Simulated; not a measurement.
A plane-wave DFT run (scalar-relativistic PAW potentials unless the input names others): input and command.

```yaml
crystal:
  lattice:
    - [4.6689233382, 0.0, 0.0]
    - [0.0, 4.6689233382, 0.0]
    - [0.0, 0.0, 7.5399898638]
  atoms:
    - { symbol: Ba, position: [0.0, 0.5, 0.1728438309] }
    - { symbol: Ba, position: [0.5, 0.0, 0.8271561691] }
    - { symbol: H, position: [0.0, 0.0, 0.0] }
    - { symbol: H, position: [0.5, 0.5, 0.0] }
    - { symbol: I, position: [0.0, 0.5, 0.6610363227] }
    - { symbol: I, position: [0.5, 0.0, 0.3389636773] }
basis:
  ecutwfc: 420
kpoints:
  mp_grid: { grid: [6, 6, 4] }
hamiltonian:
  xc: pbesol
scf:
  occupations: { method: gaussian, width: 0.02 }
  mixing: { algorithm: broyden, beta: 0.05 }
output:
  forces: true
  eigenvalues: true
  stress: true
magnetization:
  spin_polarized: true
```

```bash
dft run input.yaml --threads 1 --pin off --max-ram 2560MiB --backend cpu --events-out ev --progress --plain --runs-dir out
```

Abridged log:
```
Basis set: ecut = 420 eV, 3209 PW (Γ), exchange–correlation on 64×64×108 points (8 copies of the dense FFT grid, shifted against one another)
Bands: 34, of which v1, the nominal top of the filled ones, is band 28 counted from 1 (27 counted from 0)
Symmetry: 16 space group operations
k-points: 30 of 144
SCF iter   1: F=—  HF=-26641.807464 eV  |F-HF|=—  |Δ(HF+E_count)|=         —  Δρ=4.19e-2 (↑4.19e-2 ↓4.19e-2) dr2=6.75e1  dr2_m=0.00e0  M=0.000 μB ∫|m|=0.000 μB  β_m=0.05  ethr=3.10e-3  ⟨swp⟩=11.2  Hψ=5796  notcnv=0
spin=Collinear: Kerker preconditioning applied to the charge; magnetization (m = ρ↑ − ρ↓) channel mixes plain (no charge-response kernel on spin).
SCF iter   2: F=—  HF=-26640.635987 eV  |F-HF|=—  |Δ(HF+E_count)|=    1.17e0  Δρ=3.94e-2 (↑3.94e-2 ↓3.94e-2) dr2=5.99e1  dr2_m=0.00e0  M=0.000 μB ∫|m|=0.000 μB  β_m=0.05  ethr=3.10e-3  ⟨swp⟩=1.8  Hψ=1311  notcnv=0  defer=30  κ⁻¹=1.0e0(r=1)
spin=Collinear: Resta preconditioning applied to the charge; magnetization (m = ρ↑ − ρ↓) channel mixes plain (no charge-response kernel on spin).
SCF iter   3: F=—  HF=-26630.381824 eV  |F-HF|=—  |Δ(HF+E_count)|=    1.03e1  Δρ=1.05e-2 (↑1.05e-2 ↓1.05e-2) dr2=5.96e0  dr2_m=0.00e0  M=0.000 μB ∫|m|=0.000 μB  β_m=0.05  ethr=3.10e-3  ⟨swp⟩=6.2  Hψ=3275  notcnv=0  defer=40  κ⁻¹=1.5e-4(r=2)
SCF iter   4: F=—  HF=-26630.104219 eV  |F-HF|=—  |Δ(HF+E_count)|=   2.78e-1  Δρ=1.00e-2 (↑1.00e-2 ↓1.00e-2) dr2=4.82e0  dr2_m=0.00e0  M=0.000 μB ∫|m|=0.000 μB  β_m=0.05  ethr=3.10e-3  ⟨swp⟩=2.4  Hψ=1379  notcnv=0  defer=47  κ⁻¹=1.1e-5(r=3)
SCF iter   5: F=—  HF=-26629.163002 eV  |F-HF|=—  |Δ(HF+E_count)|=   9.41e-1  Δρ=9.78e-3 (↑9.78e-3 ↓9.78e-3) dr2=1.62e0  dr2_m=0.00e0  M=0.000 μB ∫|m|=0.000 μB  β_m=0.05  ethr=3.10e-3  ⟨swp⟩=4.4  Hψ=1855  notcnv=0  defer=49  κ⁻¹=6.0e-6(r=4)
SCF iter   6: F=—  HF=-26628.755372 eV  |F-HF|=—  |Δ(HF+E_count)|=   4.08e-1  Δρ=4.73e-3 (↑4.69e-3 ↓4.73e-3) dr2=2.74e-1  dr2_m=5.55e-5  M=0.042 μB ∫|m|=0.042 μB  ethr=2.89e-3  ⟨swp⟩=4.5  Hψ=2344  notcnv=0  defer=48
Mixer restart at iter 6: flushing history
SCF iter   7: F=—  HF=-26628.809522 eV  |F-HF|=—  |Δ(HF+E_count)|=         —  Δρ=4.71e-3 (↑4.71e-3 ↓4.68e-3) dr2=2.73e-1  dr2_m=4.79e-5  M=0.000 μB ∫|m|=0.006 μB  β_m=0.05  ethr=4.89e-4  ⟨swp⟩=5.0  Hψ=4555  notcnv=0  defer=75
Mixer restart at iter 7: flushing history
SCF iter   8: F=—  HF=-26628.791621 eV  |F-HF|=—  |Δ(HF+E_count)|=         —  Δρ=4.45e-3 (↑4.45e-3 ↓4.45e-3) dr2=2.45e-1  dr2_m=0.00e0  M=0.000 μB ∫|m|=0.000 μB  β_m=0.05  ethr=4.88e-4  ⟨swp⟩=8.2  Hψ=3382  notcnv=0  defer=29
   ...
SCF iter  13: F=—  HF=-26628.686040 eV  |F-HF|=—  |Δ(HF+E_count)|=   1.35e-4  Δρ=3.07e-4 (↑3.07e-4 ↓3.07e-4) dr2=6.53e-4  dr2_m=0.00e0  M=0.000 μB ∫|m|=0.000 μB  β_m=0.05  ethr=1.27e-6  ⟨swp⟩=2.0  Hψ=1781  notcnv=0  defer=52  κ⁻¹=1.7e-6(r=5)
SCF iter  14: F=—  HF=-26628.686242 eV  |F-HF|=—  |Δ(HF+E_count)|=   2.02e-4  Δρ=1.67e-4 (↑1.67e-4 ↓1.67e-4) dr2=1.99e-4  dr2_m=0.00e0  M=0.000 μB ∫|m|=0.000 μB  β_m=0.05  ethr=1.17e-6  ⟨swp⟩=2.0  Hψ=1796  notcnv=0  defer=52  κ⁻¹=1.7e-6(r=6)
SCF iter  15: F=—  HF=-26628.686517 eV  |F-HF|=—  |Δ(HF+E_count)|=   2.74e-4  Δρ=1.16e-4 (↑1.16e-4 ↓1.16e-4) dr2=1.27e-4  dr2_m=0.00e0  M=0.000 μB ∫|m|=0.000 μB  β_m=0.05  ethr=3.55e-7  ⟨swp⟩=2.0  Hψ=1808  notcnv=0  defer=52  κ⁻¹=1.8e-7(r=7)
SCF iter  16: F=—  HF=-26628.686559 eV  |F-HF|=—  |Δ(HF+E_count)|=   4.20e-5  Δρ=9.98e-5 (↑9.98e-5 ↓9.98e-5) dr2=9.49e-5  dr2_m=0.00e0  M=0.000 μB ∫|m|=0.000 μB  β_m=0.05  ethr=2.27e-7  ⟨swp⟩=2.0  Hψ=1808  notcnv=0  defer=52  κ⁻¹=6.6e-8(r=8)
SCF iter  17: F=—  HF=-26628.686495 eV  |F-HF|=—  |Δ(HF+E_count)|=   6.37e-5  Δρ=2.69e-5 (↑2.69e-5 ↓2.69e-5) dr2=4.76e-6  dr2_m=0.00e0  M=0.000 μB ∫|m|=0.000 μB  β_m=0.05  ethr=1.69e-7  ⟨swp⟩=2.0  Hψ=1818  notcnv=0  defer=52  κ⁻¹=4.9e-8(r=8)
SCF iter  18: F=—  HF=-26628.686494 eV  |F-HF|=—  |Δ(HF+E_count)|=   9.27e-7  Δρ=1.39e-5 (↑1.39e-5 ↓1.39e-5) dr2=1.33e-6  dr2_m=0.00e0  M=0.000 μB ∫|m|=0.000 μB  β_m=0.05  ethr=8.51e-9  ⟨swp⟩=2.0  Hψ=1794  notcnv=0  defer=52  κ⁻¹=1.7e-7(r=8)
SCF iter  19: F=—  HF=-26628.686495 eV  |F-HF|=—  |Δ(HF+E_count)|=   7.62e-7  Δρ=7.12e-6 (↑7.12e-6 ↓7.12e-6) dr2=2.94e-7  dr2_m=0.00e0  M=0.000 μB ∫|m|=0.000 μB  β_m=0.05  ethr=2.38e-9  ⟨swp⟩=2.0  Hψ=1808  notcnv=0  defer=52  κ⁻¹=5.8e-9(r=8)
SCF iter  20: F=-26628.686495 eV  HF=-26628.686495 eV  |F-HF|=8.60e-8  |Δ(HF+E_count)|=   1.33e-7  Δρ=3.04e-6 (↑3.04e-6 ↓3.04e-6) dr2=8.66e-8  dr2_m=0.00e0  M=0.000 μB ∫|m|=0.000 μB  ethr=1.79e-10  ⟨swp⟩=11.8  Hψ=6375  notcnv=0
SCF 1 converged in 20 iterations: F = -26628.686495 eV  dr2 = 8.66e-8
this state was not tested for a lower state beside it, because the mixer in use, unlike msr1, does not test its closes by its own steps (another_mixer; see scf.mixing.algorithm and scf.lower_state_search)
SCF converged after 20 iterations
Magnetization: 0.0000 μB (28.0000 up, 28.0000 down)
Absolute magnetization: 0.0000 μB (∫|ρ↑−ρ↓|)
Spin contamination: 0.0000 ħ² per cell (⟨S²⟩ above its minimum at these occupations)
Per-site moments (μB) at R_I (Å): [(0.0, 1.10286082), (0.0, 1.10286082), (0.0, 1.10286082), (0.0, 1.10286082), (0.0, 1.42785410), (0.0, 1.42785410)]
Free energy (F): -26628.686495 eV
Harris-Foulkes:  -26628.686495 eV  (|F-HF|=8.60e-8)
Internal energy: -26628.686495 eV  (E = F + TS)
E sigma→0 (E₀):  -26628.686495 eV
Fermi energy:    8.130400 eV
--- Forces (eV/Å), atoms counted from 1 ---
  atom   1  Ba     0.00000000     0.00000000    -0.00424995
  atom   2  Ba     0.00000000     0.00000000     0.00424995
  atom   3  H      0.00000000     0.00000000     0.00000000
  atom   4  H      0.00000000     0.00000000     0.00000000
  atom   5  I      0.00000000     0.00000000    -0.00409947
  atom   6  I      0.00000000     0.00000000     0.00409947
--- Stress (GPa, compression-positive) ---
       -0.000618       0.000000       0.000000
        0.000000      -0.000618       0.000000
        0.000000       0.000000      -0.000178
  P = ⅓ Tr σ = -0.0005 GPa (-0.005 kbar)
```

Apart from outputs, empty bands and the relaxation, which only the reference makes, the input differs from a reference run on usual settings in magnetization: not typed → {"spin_polarized": true}; scf.mixing.algorithm: not typed → "broyden"; scf.mixing.beta: not typed → 0.05. The reference, at the same geometry, ended its own course with pressure 0.00 GPa, largest force 0.004 eV/Å, gap on the mesh 2.42 eV. This run converged in 20 SCF iterations with an energy at zero smearing within 0.01 meV/atom of the reference's, pressure 0.00 GPa, largest force 0.004 eV/Å, gap on the mesh 2.42 eV.

It took 21 s on 1 thread of Arm Neoverse V2, on a shared host, peak memory 0.55 GiB.